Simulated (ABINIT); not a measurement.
# RbBr (Pm-3m) in ABINIT: equation of state

How stiff is RbBr in PBE, and what volume does it want? The cell is scaled to several volumes.

Everything below comes from runs of ABINIT 10.8.3 (patched build). Logs are shortened: lines on timing, memory, paths and dates and some standing lists are left out, and cuts for length are marked. The log counts tension as positive stress, the text compression.

### Step 1. The structure

Symmetry: Pm-3m, No. 221, cubic system. Conventional cell: a = 4.126 Å, b = 4.126 Å, c = 4.126 Å, α = 90.00°, β = 90.00°, γ = 90.00°. Rb (site symmetry m-3m) is surrounded by 8 Br at 3.57 Å. Br (site symmetry m-3m) has 8 Rb at 3.57 Å as nearest neighbours.

The cell comes from a database or a generator and needn't be the stable form of this composition.

### Step 2. Equation of state, PBE

The input, run.abi:

```
# Datasets: one volume each
ndtset 7
getwfk -1
scalecart1 3*0.9795861087
scalecart2 3*0.9864848297
scalecart3 3*0.9932883884
scalecart4 3*1.0000000000
scalecart5 3*1.0066227096
scalecart6 3*1.0131594038
scalecart7 3*1.0196128224

# Pseudopotentials
pp_dirpath "./"
pseudos "Rb.GGA_PBE-JTH.xml, Br.GGA_PBE-JTH.xml"

# Structure
acell 3*1.0
rprim
     7.7971560660     0.0000000000     0.0000000000
     0.0000000000     7.7971560660     0.0000000000
     0.0000000000     0.0000000000     7.7971560660
ntypat 2
znucl 37 35
natom 2
typat 1 2
xred
     0.0000000000     0.0000000000     0.0000000000
     0.5000000000     0.5000000000     0.5000000000

# Plane-wave basis
ecut 435.382180 eV
pawecutdg 32.0

# k points
kptopt 1
ngkpt 7 7 7
nshiftk 1
shiftk 0.0 0.0 0.0

# Exchange and correlation
ixc 11

# Bands and occupations
nband 12
occopt 3
tsmear 0.00183747

# SCF cycle
nstep 100
tolvrs 1.0e-9

# Output
iomode 3
prtwf 1
prtden 0
prteig 0
prtebands 0
enunit 2
```

Potentials or basis: JTH PAW PBE v2.0.

Launch:

```console
$ abinit run.abi > log 2>&1
```

run.abo:

```text
.Version 10.8.3 of ABINIT
 DATASET    1 : space group Pm -3 m (#221); Bravais cP (primitive cubic)
================================================================================
 Values of the parameters that define the memory need for DATASET  1.
     intxc =       0    ionmov =       0      iscf =      17    lmnmax =      13
     lnmax =       5     mgfft =      30  mpssoang =       3    mqgrid =    3001
     natom =       2  nloc_mem =       2    nspden =       1   nspinor =       1
    nsppol =       1      nsym =      48    n1xccc =       1    ntypat =       2
    occopt =       3   xclevel =       2
       mpw =        1376          nfft =       27000          nkpt =          20
 PAW method is used; the additional fine FFT grid is defined by:
   mgfftf=        40    nfftf =     64000
================================================================================
================================================================================
[... 71 lines left out ...]
 DATASET    7 : space group Pm -3 m (#221); Bravais cP (primitive cubic)
================================================================================
 Values of the parameters that define the memory need for DATASET  7.
     intxc =       0    ionmov =       0      iscf =      17    lmnmax =      13
     lnmax =       5     mgfft =      30  mpssoang =       3    mqgrid =    3001
     natom =       2  nloc_mem =       2    nspden =       1   nspinor =       1
    nsppol =       1      nsym =      48    n1xccc =       1    ntypat =       2
    occopt =       3   xclevel =       2
       mpw =        1550          nfft =       27000          nkpt =          20
 PAW method is used; the additional fine FFT grid is defined by:
   mgfftf=        45    nfftf =     91125
================================================================================
================================================================================

--------------------------------------------------------------------------------
------------- Echo of variables that govern the present computation ------------
--------------------------------------------------------------------------------
 -outvars: echo values of preprocessed input variables --------
            acell      1.0000000000E+00  1.0000000000E+00  1.0000000000E+00 Bohr
              amu      8.54678000E+01  7.99040000E+01
             ecut      1.60000000E+01 Hartree
           enunit           2
           getwfk          -1
              ixc          11
           jdtset        1    2    3    4    5    6    7
         kptrlatt        7    0    0      0    7    0      0    0    7
          kptrlen1     5.34659004E+01
          kptrlen2     5.38424332E+01
          kptrlen3     5.42137721E+01
          kptrlen4     5.45800925E+01
          kptrlen5     5.49415606E+01
          kptrlen6     5.52983339E+01
          kptrlen7     5.56505621E+01
            natom           2
            nband          12
           ndtset           7
            ngfft          30      30      30
          ngfftdg1         40      40      40
          ngfftdg2         40      40      40
          ngfftdg3         40      40      40
          ngfftdg4         40      40      40
          ngfftdg5         40      40      40
          ngfftdg6         45      45      45
          ngfftdg7         45      45      45
             nkpt          20
            nstep         100
             nsym          48
           ntypat           2
           occopt           3
        pawecutdg      3.20000000E+01 Hartree
         pawxcdev           0
           prtden           0
        prtebands           0
           prteig           0
            rprim1     7.6379857696E+00  0.0000000000E+00  0.0000000000E+00
                       0.0000000000E+00  7.6379857696E+00  0.0000000000E+00
                       0.0000000000E+00  0.0000000000E+00  7.6379857696E+00
            rprim2     7.6917761739E+00  0.0000000000E+00  0.0000000000E+00
                       0.0000000000E+00  7.6917761739E+00  0.0000000000E+00
                       0.0000000000E+00  0.0000000000E+00  7.6917761739E+00
            rprim3     7.7448245829E+00  0.0000000000E+00  0.0000000000E+00
                       0.0000000000E+00  7.7448245829E+00  0.0000000000E+00
                       0.0000000000E+00  0.0000000000E+00  7.7448245829E+00
            rprim4     7.7971560660E+00  0.0000000000E+00  0.0000000000E+00
                       0.0000000000E+00  7.7971560660E+00  0.0000000000E+00
                       0.0000000000E+00  0.0000000000E+00  7.7971560660E+00
            rprim5     7.8487943663E+00  0.0000000000E+00  0.0000000000E+00
                       0.0000000000E+00  7.8487943663E+00  0.0000000000E+00
                       0.0000000000E+00  0.0000000000E+00  7.8487943663E+00
            rprim6     7.8997619912E+00  0.0000000000E+00  0.0000000000E+00
                       0.0000000000E+00  7.8997619912E+00  0.0000000000E+00
                       0.0000000000E+00  0.0000000000E+00  7.8997619912E+00
            rprim7     7.9500803031E+00  0.0000000000E+00  0.0000000000E+00
                       0.0000000000E+00  7.9500803031E+00  0.0000000000E+00
                       0.0000000000E+00  0.0000000000E+00  7.9500803031E+00
          spgroup         221
           tolvrs      1.00000000E-09
           tsmear      1.83747000E-03 Hartree
            typat      1  2
           useylm           1
           xangst1     0.0000000000E+00  0.0000000000E+00  0.0000000000E+00
                       2.0209240019E+00  2.0209240019E+00  2.0209240019E+00
           xangst2     0.0000000000E+00  0.0000000000E+00  0.0000000000E+00
                       2.0351563299E+00  2.0351563299E+00  2.0351563299E+00
           xangst3     0.0000000000E+00  0.0000000000E+00  0.0000000000E+00
                       2.0491923345E+00  2.0491923345E+00  2.0491923345E+00
           xangst4     0.0000000000E+00  0.0000000000E+00  0.0000000000E+00
                       2.0630386486E+00  2.0630386486E+00  2.0630386486E+00
           xangst5     0.0000000000E+00  0.0000000000E+00  0.0000000000E+00
                       2.0767015545E+00  2.0767015545E+00  2.0767015545E+00
           xangst6     0.0000000000E+00  0.0000000000E+00  0.0000000000E+00
                       2.0901870072E+00  2.0901870072E+00  2.0901870072E+00
           xangst7     0.0000000000E+00  0.0000000000E+00  0.0000000000E+00
                       2.1035006592E+00  2.1035006592E+00  2.1035006592E+00
            xcart1     0.0000000000E+00  0.0000000000E+00  0.0000000000E+00
                       3.8189928848E+00  3.8189928848E+00  3.8189928848E+00
            xcart2     0.0000000000E+00  0.0000000000E+00  0.0000000000E+00
                       3.8458880870E+00  3.8458880870E+00  3.8458880870E+00
            xcart3     0.0000000000E+00  0.0000000000E+00  0.0000000000E+00
                       3.8724122915E+00  3.8724122915E+00  3.8724122915E+00
            xcart4     0.0000000000E+00  0.0000000000E+00  0.0000000000E+00
                       3.8985780330E+00  3.8985780330E+00  3.8985780330E+00
            xcart5     0.0000000000E+00  0.0000000000E+00  0.0000000000E+00
                       3.9243971832E+00  3.9243971832E+00  3.9243971832E+00
            xcart6     0.0000000000E+00  0.0000000000E+00  0.0000000000E+00
                       3.9498809956E+00  3.9498809956E+00  3.9498809956E+00
            xcart7     0.0000000000E+00  0.0000000000E+00  0.0000000000E+00
                       3.9750401516E+00  3.9750401516E+00  3.9750401516E+00
             xred      0.0000000000E+00  0.0000000000E+00  0.0000000000E+00
                       5.0000000000E-01  5.0000000000E-01  5.0000000000E-01
            znucl       37.00000   35.00000

================================================================================

 chkinp: Checking input parameters for consistency, jdtset=   1.

 chkinp: Checking input parameters for consistency, jdtset=   2.

 chkinp: Checking input parameters for consistency, jdtset=   3.

 chkinp: Checking input parameters for consistency, jdtset=   4.
[... 31 lines left out ...]
 getcut: wavevector=  0.0000  0.0000  0.0000  ngfft=  30  30  30
         ecut(hartree)=     16.000   => boxcut(ratio)=   2.18131

 Fine grid specifications (used for densities):

 getcut: wavevector=  0.0000  0.0000  0.0000  ngfft=  40  40  40
         ecut(hartree)=     32.000   => boxcut(ratio)=   2.05656

--- Pseudopotential description ------------------------------------------------
- pspini: atom type   1  psp file is ./Rb.GGA_PBE-JTH.xml
 Pseudopotential format is: paw10
 basis_size (lnmax)=  5 (lmn_size= 13), orbitals=   0   0   1   1   2
 Spheres core radius: rc_sph= 2.31324876
 Shapefunction is BESSEL type: shapef(r,l)=aa(1,l)*jl(q(1,l)*r)+aa(2,l)*jl(q(2,l)*r)
 Radius for shape functions =  1.75956284
 Compensation charge density is not taken into account in XC energy/potential

- pspini: atom type   2  psp file is ./Br.GGA_PBE-JTH.xml
 Pseudopotential format is: paw10
 basis_size (lnmax)=  4 (lmn_size=  8), orbitals=   0   0   1   1
 Spheres core radius: rc_sph= 2.20918964
 Shapefunction is BESSEL type: shapef(r,l)=aa(1,l)*jl(q(1,l)*r)+aa(2,l)*jl(q(2,l)*r)
 Radius for shape functions =  2.00422552
 Compensation charge density is not taken into account in XC energy/potential

   1.27415870E+03                                ecore*ucvol(ha*bohr**3)
--------------------------------------------------------------------------------

[... 7 lines left out ...]

     iter   Etot(hartree)      deltaE(h)  residm     nres2
 ETOT  1  -38.055514002372    -3.806E+01 6.671E-02 6.900E-01
 ETOT  2  -38.108121166778    -5.261E-02 9.883E-03 1.818E-01
 ETOT  3  -38.106917625775     1.204E-03 1.184E-03 5.831E-02
 ETOT  4  -38.106616493787     3.011E-04 6.366E-04 8.730E-03
 ETOT  5  -38.106632700697    -1.621E-05 1.704E-04 3.391E-04
 ETOT  6  -38.106640658163    -7.957E-06 1.682E-04 1.830E-05
 ETOT  7  -38.106641008218    -3.501E-07 1.932E-04 8.240E-07
 ETOT  8  -38.106641018576    -1.036E-08 1.128E-04 5.018E-08
 ETOT  9  -38.106641018432     1.441E-10 1.942E-04 8.808E-09
 ETOT 10  -38.106641018464    -3.224E-11 9.659E-05 3.276E-10
[... 1265 lines left out ...]
 Cartesian components of stress tensor (hartree/bohr^3)
  sigma(1 1)=  8.20697969E-07  sigma(3 2)=  0.00000000E+00
  sigma(2 2)=  8.20697969E-07  sigma(3 1)=  0.00000000E+00
  sigma(3 3)=  8.20697969E-07  sigma(2 1)=  0.00000000E+00

-Cartesian components of stress tensor (GPa)         [Pressure= -2.4146E-02 GPa]
- sigma(1 1)=  2.41457679E-02  sigma(3 2)=  0.00000000E+00
- sigma(2 2)=  2.41457679E-02  sigma(3 1)=  0.00000000E+00
- sigma(3 3)=  2.41457679E-02  sigma(2 1)=  0.00000000E+00

== END DATASET(S) ==============================================================
================================================================================

 -outvars: echo values of variables after computation  --------
            acell      1.0000000000E+00  1.0000000000E+00  1.0000000000E+00 Bohr
           etotal1    -3.8106641018E+01
           etotal2    -3.8107279200E+01
           etotal3    -3.8107771410E+01
           etotal4    -3.8108129765E+01
           etotal5    -3.8108366495E+01
           etotal6    -3.8108514715E+01
           etotal7    -3.8108564915E+01
            fcart1    -0.0000000000E+00 -0.0000000000E+00 -0.0000000000E+00
                      -0.0000000000E+00 -0.0000000000E+00 -0.0000000000E+00
            fcart2    -0.0000000000E+00 -0.0000000000E+00 -0.0000000000E+00
                      -0.0000000000E+00 -0.0000000000E+00 -0.0000000000E+00
            fcart3    -0.0000000000E+00 -0.0000000000E+00 -0.0000000000E+00
                      -0.0000000000E+00 -0.0000000000E+00 -0.0000000000E+00
            fcart4    -0.0000000000E+00 -0.0000000000E+00 -0.0000000000E+00
                      -0.0000000000E+00 -0.0000000000E+00 -0.0000000000E+00
            fcart5    -0.0000000000E+00 -0.0000000000E+00 -0.0000000000E+00
                      -0.0000000000E+00 -0.0000000000E+00 -0.0000000000E+00
            fcart6    -0.0000000000E+00 -0.0000000000E+00 -0.0000000000E+00
                      -0.0000000000E+00 -0.0000000000E+00 -0.0000000000E+00
            fcart7    -0.0000000000E+00 -0.0000000000E+00 -0.0000000000E+00
                      -0.0000000000E+00 -0.0000000000E+00 -0.0000000000E+00
            rprim1     7.6379857696E+00  0.0000000000E+00  0.0000000000E+00
[... 30 lines left out ...]
           strten6    -8.5940296684E-06 -8.5940296684E-06 -8.5940296684E-06
                       0.0000000000E+00  0.0000000000E+00  0.0000000000E+00
           strten7     8.2069796889E-07  8.2069796889E-07  8.2069796889E-07
                       0.0000000000E+00  0.0000000000E+00  0.0000000000E+00
           xangst1     0.0000000000E+00  0.0000000000E+00  0.0000000000E+00
                       2.0209240019E+00  2.0209240019E+00  2.0209240019E+00
           xangst2     0.0000000000E+00  0.0000000000E+00  0.0000000000E+00
                       2.0351563299E+00  2.0351563299E+00  2.0351563299E+00
           xangst3     0.0000000000E+00  0.0000000000E+00  0.0000000000E+00
                       2.0491923345E+00  2.0491923345E+00  2.0491923345E+00
           xangst4     0.0000000000E+00  0.0000000000E+00  0.0000000000E+00
                       2.0630386486E+00  2.0630386486E+00  2.0630386486E+00
           xangst5     0.0000000000E+00  0.0000000000E+00  0.0000000000E+00
                       2.0767015545E+00  2.0767015545E+00  2.0767015545E+00
           xangst6     0.0000000000E+00  0.0000000000E+00  0.0000000000E+00
                       2.0901870072E+00  2.0901870072E+00  2.0901870072E+00
           xangst7     0.0000000000E+00  0.0000000000E+00  0.0000000000E+00
                       2.1035006592E+00  2.1035006592E+00  2.1035006592E+00
             xred      0.0000000000E+00  0.0000000000E+00  0.0000000000E+00
                       5.0000000000E-01  5.0000000000E-01  5.0000000000E-01
 Calculation completed.
```

Wall time 65 s (1 thread of Arm Neoverse V1, shared host); peak memory 0.14 GiB.

Results:

* Equilibrium volume: 37.35 Å³/atom (rough: see the caveat)
* Bulk modulus: 12.4 GPa (rough)

Energy against volume, from the lowest point:
```csv
volume (Å³/atom),energy (meV/atom)
33.015,26.18
33.717,17.49
34.420,10.80
35.122,5.92
35.825,2.70
36.527,0.68
37.230,0.00
```

Caveat: pressures at fixed basis lie under the slope of the energies; the minimum lies near or beyond the end of the volumes run.
